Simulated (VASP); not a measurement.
Runs of VASP 6.6.1 on NiO2. The cell holds a slab with vacuum, 3 atoms: a = 2.811 Å, b = 2.811 Å, c = 29.766 Å, α = 90.00°, β = 90.00°, γ = 120.00°. 

```tsv
task	potentials or basis	cell	k mesh	cutoff (eV)	dipole correction	gap on the mesh (eV)	pressure (GPa)	largest force (eV/Å)
single point	VASP PAW PBE potentials, release 64 (O, Ni)	P-3m1, 67.91 Å³/atom	12 × 12 × 1	520	yes	(a)	-	0.07
single point	VASP PAW PBE potentials, release 64 (Ni, O)	C2/m, 10.24 Å³/atom	12 × 12 × 6	520	no	0.92	(b)	0.07
relaxation of cell and atoms	VASP PAW PBE potentials, release 64 (Ni, O)	relaxed	12 × 12 × 6	600	no	0.89	0.0	-
single point	VASP PAW PBE potentials, release 64 (O, Ni)	P-3m1, 68.02 Å³/atom	12 × 12 × 1	520	yes	1.29	-	0.12
```

Alike in all rows: level PBE+D3(BJ); no spin polarisation; smearing gaussian 0.02 eV.

**Question.** Fill in the values left out.

**Answer.** (a) 1.30; (b) 0.6.

A k mesh can miss the band edges.

Wall time of the runs with 3 atoms in the input: PBE+D3(BJ) single point (3 runs), 64 s to 3.2 min each; PBE+D3(BJ) cell relaxation, 17 min. They ran on one MPI rank of Intel Xeon 6975P-C (Granite Rapids). This isn't a like-for-like benchmark. The hosts were shared, so the times are rough.
